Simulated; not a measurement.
**BeF₂: checking an input**

System: BeF₂, an experimental structure (space group P3_121); the cell holds 9 atoms. Source: COD entry 4324085, which need not be the ambient phase.

All numbers below come from DFT, PBE, PAW, plane waves, scalar-relativistic (development build ahead of 0.2.0).

```yaml
crystal:
  lattice:
    - [4.7389981, 0.0, 0.0]
    - [-2.36949905, 4.10409274, 0.0]
    - [0.0, 0.0, 5.1875]
  atoms:
    - { symbol: F, position: [0.4164, 0.2671, 0.21312] }
    - { symbol: F, position: [0.7329, 0.1493, 0.54645333] }
    - { symbol: F, position: [0.8507, 0.5836, 0.87978667] }
    - { symbol: F, position: [0.2671, 0.4164, 0.78688] }
    - { symbol: F, position: [0.1493, 0.7329, 0.45354667] }
    - { symbol: F, position: [0.5836, 0.8507, 0.12021333] }
    - { symbol: Be, position: [0.47, 0.0, 0.33333333] }
    - { symbol: Be, position: [0.0, 0.47, 0.66666667] }
    - { symbol: Be, position: [0.53, 0.53, 0.0] }
hamiltonian:
  xc: pbe
  pseudopotentials: { kind: paw }
basis:
  ecutwfc: 420
kpoints:
  mp_grid: { grid: [5, 5, 4] }
scf:
  occupations: { method: fermi_dirac, width: 0.03 }
  lower_state_search: "off"
  maxiter: 80
output:
  forces: true
  stress: true
```

Gaps of semilocal functionals run low against measured ones.

Launched as:
```sh
dft run input.yaml --threads 2 --pin off --max-ram 5120MiB --backend cpu --events-out ev --progress --plain --runs-dir out
```

Machine: 2 threads of Arm Neoverse V1, on a shared host.

Q: Does the program run this input?

A: No, it refuses it: YAML parse error: error: line 26 column 3: unknown field `maxiter`, expected one of max_iter, algorithm, n_extra_bands, self_checks, convergence, lower_state_search, omitted_lower_state_checks, lower_solution_reach, mixing, occupations, eigensolver, initial_density, exx [...]

Q: What has to change?

A: The fault: misspelt key scf.maxiter. The key is scf.max_iter. Without it the same cell converges in 6 iterations, with a gap of 8.52 eV on the k-mesh.
